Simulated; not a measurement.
The system is YbS.

```
Yb S
1.0
     0.00000    2.83850    2.83850
     2.83850    0.00000    2.83850
     2.83850    2.83850    0.00000
Yb S
1 1
Direct
  0.50000 0.50000 0.50000
  0.00000 0.00000 0.00000
```

Base run:

| Quantity | Value |
| --- | --- |
| Program | unnamed code |
| Functional | PBEsol |
| Potentials or basis | built-in PAW |
| Cutoff | 420 eV (not typed: the program's choice for these potentials) |
| k mesh | 7 × 7 × 7 |
| Occupations | fermi-dirac, width 0.05 eV |
| Spin | collinear spin, ferromagnetic start |
| Starting moments | [1.0, 0.0] μB |
| Fixed moment | 1 μB |

Its results: pressure -7.8 GPa; site moments Yb +0.62; S +0.05 μB.

**Question.** The run is repeated on the same cell with these changes: fixed moment from 1 μB to 2 μB; moments at the start from [1.0, 0.0] to [2.0, 0.0]. What comes out?

**Answer.** Pressure -9.1 GPa; site moments Yb +1.07; S +0.27 μB.

Caveats: the total moment is fixed, so each spin has its own Fermi level; the PAW data sets come from PBE, with cores solved anew for the run's functional, which leaves a small shift of forces and pressure; the thresholds are loose for stress.

Cost: of two timed runs behind this (PBEsol single point; inputs of 2 atoms), the shorter took 1.8 s of wall time and the longer 2.7 s, on 2 threads of Arm Neoverse V2. The hosts were shared, so the times are rough. The program was a development build.
